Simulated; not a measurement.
Crystal: YbSi2.

```
CELL_PARAMETERS angstrom
3.77100 0.00000 0.00000
-1.88550 3.26578 0.00000
0.00000 0.00000 4.09800
ATOMIC_POSITIONS crystal
Yb 0.00000 0.00000 0.00000
Si 0.66667 0.33333 0.50000
Si 0.33333 0.66667 0.50000
```

Alike in all runs: program unnamed; functional PBEsol; potentials or basis built-in PAW; cutoff 420 eV (not typed: the program's choice for these potentials); k mesh 7 × 7 × 6; occupations fermi-dirac, width 0.05 eV.

The same cell was started in several ways:

```tsv
start	free energy over the lowest (meV/atom)	net moment (μB)	site or absolute moments (μB)	gap
collinear spin, ferromagnetic start of up to 1.2 μB; fixed moment 1.2	153.1	1.20	Yb +0.51; Si +0.09	-
collinear spin, ferromagnetic start of up to 1.5 μB; fixed moment 1.5	235.7	1.50	Yb +0.62; Si +0.11	-
collinear spin, program default start; fixed moment 0	0.0	0.00	-	-
collinear spin, ferromagnetic start of up to 0.2 μB; fixed moment 0.2	3.7	0.20	Yb +0.09; Si +0.01	-
collinear spin, ferromagnetic start of up to 0.8 μB; fixed moment 0.8	68.9	0.80	Yb +0.36; Si +0.06	-
collinear spin, ferromagnetic start of up to 1 μB; fixed moment 1	106.9	1.00	Yb +0.43; Si +0.07	-
collinear spin, ferromagnetic start of up to 2 μB; fixed moment 2	410.6	2.00	Yb +0.78; Si +0.15	-
collinear spin, ferromagnetic start of up to 0.5 μB; fixed moment 0.5	27.7	0.50	Yb +0.22; Si +0.04	-
```

All polarised runs hold their moment fixed, so the table maps the energy against it. A still lower state may exist.

Caveats: spin-orbit coupling is left out, which moves the levels of the heavy elements; the total moment is fixed, so each spin has its own Fermi level; without U or exact exchange the f levels are misplaced, which can close gaps and shift moments and volumes.

Run times: 8 timed runs behind this (PBEsol single point; inputs of 3 atoms) needed 4.8 to 13 s of wall time each (median 9.2 s), on 2 threads of Intel Xeon at 2.5 GHz (Skylake/Cascade Lake). Launch command: `dft run input.yaml --threads 2 --pin off --max-ram 5632MiB --backend cpu --events-out ev --progress --plain --runs-dir out`. The hosts were shared with other jobs. The program was a development build.
